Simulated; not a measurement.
**Equation of state of NbGa3 from a dense series**

```
CELL_PARAMETERS angstrom
-1.89650 1.89650 4.35245
1.89650 -1.89650 4.35245
1.89650 1.89650 -4.35245
ATOMIC_POSITIONS crystal
Nb 0.00000 0.00000 0.00000
Ga 0.50000 0.50000 0.00000
Ga 0.75000 0.25000 0.50000
Ga 0.25000 0.75000 0.50000
```

Atom numbers follow the list: Nb1, Ga2, Ga3, Ga4.

The geometry is COD entry 8107412, unchecked; take it as a test cell.

Computed with DFT, LDA, all-electron LAPW, scalar-relativistic.

Settings: a Γ-centred 14×14×14 k mesh, Fermi–Dirac smearing of 0.05 eV, basis error target 0.5 meV/atom, no spin polarisation.

The cell is scaled evenly. Fractional coordinates are held (clamped ions).

```tsv
V (Å³/atom)	P (GPa)
14.715	3.29
15.341	-2.86
15.498	-4.18
15.655	-5.42
15.811	-6.59
15.968	-7.69
16.281	-9.70
16.594	-11.49
```

Fit a third-order Birch–Murnaghan curve to the pressures.

P = (3B0/2)(y^(7/2) − y^(5/2))[1 + (3/4)(B0′ − 4)(y − 1)] with y = (V0/V)^(2/3) fits within 0.01 GPa for V0 = 15.031 Å³/atom, B0 = 147.0 GPa and B0′ = 4.78.

Predict the pressure at the withheld volume, 15.028 Å³/atom.

There y = 1.0001, so the fit gives 0.03 GPa; the run gave 0.04 GPa.

Run times: 9 timed runs behind this (inputs of 4 atoms) took 3.4 to 7.6 min of wall time each (median 5.4 min), on one thread of AMD EPYC 7R43 (Zen 3) or Arm Neoverse V1. Launch command: `dft run input.yaml --threads 1 --pin off --max-ram 4096MiB --backend cpu --events-out ev --progress --plain --runs-dir out`. The hosts were shared, so the times are rough. The program was a development build.
